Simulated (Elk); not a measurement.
Crystal: BP.

```
P B
1.0
     0.00000    2.26900    2.26900
     2.26900    0.00000    2.26900
     2.26900    2.26900    0.00000
P B
1 1
Direct
  0.75000 0.75000 0.75000
  0.00000 0.00000 0.00000
```

Base run:

| Item | Value |
| --- | --- |
| Program | Elk 11.2.3 (patched build) |
| Functional | LDA |
| Potentials or basis | APW+lo |
| rgkmax | 8 |
| k mesh | 10 × 10 × 10 |
| Occupations | fermi-dirac, width 0.05 eV |
| Spin | no spin polarisation |

Its results: band gap on the k mesh 1.19 eV, indirect (least direct gap 3.38 eV).

**Question.** The run is repeated on the same cell with these changes: functional from LDA to TB-mBJ. What comes out?

**Answer.** Band gap on the k mesh 1.93 eV, indirect (least direct gap 4.18 eV).

Caveats: some core charge leaks from the spheres; this is a model potential without an energy functional, so only levels have meaning (some runs).

Wall times with 2 atoms in the input: LDA band structure, 28 s; TB-mBJ band structure, 54 s. They ran on 2 threads of Arm Neoverse V2. The times give a sense of scale, and aren't a controlled comparison. The hosts were shared with other jobs, which can slow a run.
